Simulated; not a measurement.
The system is SnAu (Yuanjiangite).

```
CELL_PARAMETERS angstrom
4.31400 0.00000 0.00000
-2.15700 3.73603 0.00000
0.00000 0.00000 5.51200
ATOMIC_POSITIONS crystal
Au 0.00000 0.00000 0.50000
Au 0.00000 0.00000 0.00000
Sn 0.66667 0.33333 0.75000
Sn 0.33333 0.66667 0.25000
```

```yaml
Program: an electronic-structure code
Task: relaxation of cell and atoms
Functional: RPBE
Potentials_or_basis: built-in PAW
Cutoff: "420 eV (not typed: the program's choice for these potentials)"
k_mesh: 7 × 7 × 5
Occupations: fermi-dirac, width 0.05 eV
Spin: no spin polarisation
```

At the start: volume 22.21 Å³/atom.

Question: Where does the relaxation end?

Answer: It ends after 5 steps and the volume is 24.74 Å³/atom (+11.4 %); space group P6_3/mmc (No. 194, to 0.05 Å).

Step by step:
| step | energy change (eV) | largest force (eV/Å) | volume (Å³) |
| --- | --- | --- | --- |
| 1 | 0.0000 | 0.0000 | 88.84 |
| 2 | -0.2447 | 0.0000 | 100.77 |
| 3 | -0.2523 | 0.0000 | 99.30 |
| 4 | -0.2528 | 0.0000 | 98.97 |
| 5 | -0.2562 | 0.0000 | 98.97 |

Final structure:
```yaml
crystal:
  lattice:
    - [4.46980, 0.00000, 0.00000]
    - [-2.23490, 3.87096, 0.00000]
    - [0.00000, 0.00000, 5.71976]
  atoms:
    - { symbol: Au, position: [0.00000, 0.00000, 0.50000] }
    - { symbol: Au, position: [0.00000, 0.00000, 0.00000] }
    - { symbol: Sn, position: [0.66667, 0.33333, 0.75000] }
    - { symbol: Sn, position: [0.33333, 0.66667, 0.25000] }
```

Caveat: the plane-wave basis is chosen anew once the cell has moved, so the energies of steps on either side of that aren't comparable; the PAW data sets come from PBE, with cores solved anew for the run's functional, which leaves a small shift of forces and pressure.

The RPBE cell relaxation behind this (4 atoms in its input) took 11 s of wall time on 2 threads of Arm Neoverse V2, with a peak memory of 0.42 GiB. Command: `dft run input.yaml --threads 2 --pin off --max-ram 5632MiB --backend cpu --events-out ev --progress --plain --runs-dir out`. The host was shared, so the time is rough. The program was a development build.
